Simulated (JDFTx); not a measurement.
In2Au:

```
CELL_PARAMETERS angstrom
0.00000 3.25100 3.25100
3.25100 0.00000 3.25100
3.25100 3.25100 0.00000
ATOMIC_POSITIONS crystal
Au 0.00000 0.00000 0.00000
In 0.75000 0.75000 0.75000
In 0.25000 0.25000 0.25000
```

- Program: JDFTx 1.7.0 (patched build)
- Task: single point
- Functional: PBEsol
- Potentials or basis: PseudoDojo-SR-PBEsol-0.4.1-standard with smoothed tails
- Cutoff: 1034 eV
- Density cutoff: 8272 eV
- k mesh: 7 × 7 × 7
- Occupations: fermi-dirac, width 0.05 eV
- Spin: no spin polarisation

On this cell: pressure 1.6 GPa; largest force zero by symmetry; band gap on the k mesh none (metal or under the smearing width).

The same run follows on a disturbed copy (atoms moved at random, drawn with an rms of 0.05 Å):

```
Au In
1.0
     0.00000    3.25100    3.25100
     3.25100    0.00000    3.25100
     3.25100    3.25100    0.00000
Au In
1 2
Direct
  0.00389 0.00091 0.00523
  0.74586 0.76692 0.74281
  0.24729 0.24960 0.23844
```

Problem. What does the disturbed cell give?

Solution. The energy (extrapolated to zero smearing) moves by +10.2 meV/atom; pressure 2.0 GPa; largest force 0.513 eV/Å; band gap on the k mesh none (metal or under the smearing width).

Forces in eV/Å, atoms in the order of the input:
```
Au  -0.200 -0.468 -0.069
In  -0.117  0.186 -0.148
In   0.317  0.282  0.216
```

Stress tensor (GPa, compression positive):
```
2.05 0.76 0.16
0.76 1.82 0.89
0.16 0.89 2.04
```

Caveats: the empty levels aren't tightly converged (some runs).

Of two timed runs behind this (PBEsol single point; inputs of 3 atoms), the shorter took 3.6 min of wall time and the longer 30 min, on one thread of Arm Neoverse V2. Launch command: `jdftx -c 1 -i In2Au.in -o In2Au.out`. The hosts were shared, so the times are rough.
